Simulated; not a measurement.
The calculation used DFT PBE, scalar-relativistic, plane waves, PAW.

Cutoff 420 eV; k points 10×10×10 on the computed 2-atom cell (Γ-centred); Gaussian smearing, width 0.05 eV; no spin polarisation.

```yaml
crystal:
  lattice:
    - [0.00000, 2.97240, 2.97240]
    - [2.97240, 0.00000, 2.97240]
    - [2.97240, 2.97240, 0.00000]
  atoms:
    - { symbol: Mg, position: [0.00000, 0.00000, 0.00000] }
    - { symbol: Te, position: [0.50757, 0.49243, 0.50757] }
```

Q: Is this geometry at equilibrium? Which atom feels the largest force?

A: It isn't. Atom 2 (Te) feels (0.00, -0.07, 0.00) eV/Å, 0.074 eV/Å in size, and symmetry-related atoms feel the same size.

Q: Give all forces and the stress.

A:
```tsv
atom	Fx	Fy	Fz
Mg1	0.000	0.074	0.000
Te2	0.000	-0.074	0.000
```
Stress (GPa, compression positive):
```
0.72 0.00 0.00
0.00 0.85 0.00
0.00 0.00 0.72
```

This rock-salt form isn't the usual stable structure of the compound.

Timing: the PBE single point behind this (2 atoms in its input) needed 4.4 s on one thread (processor not recorded). The program was a development build.
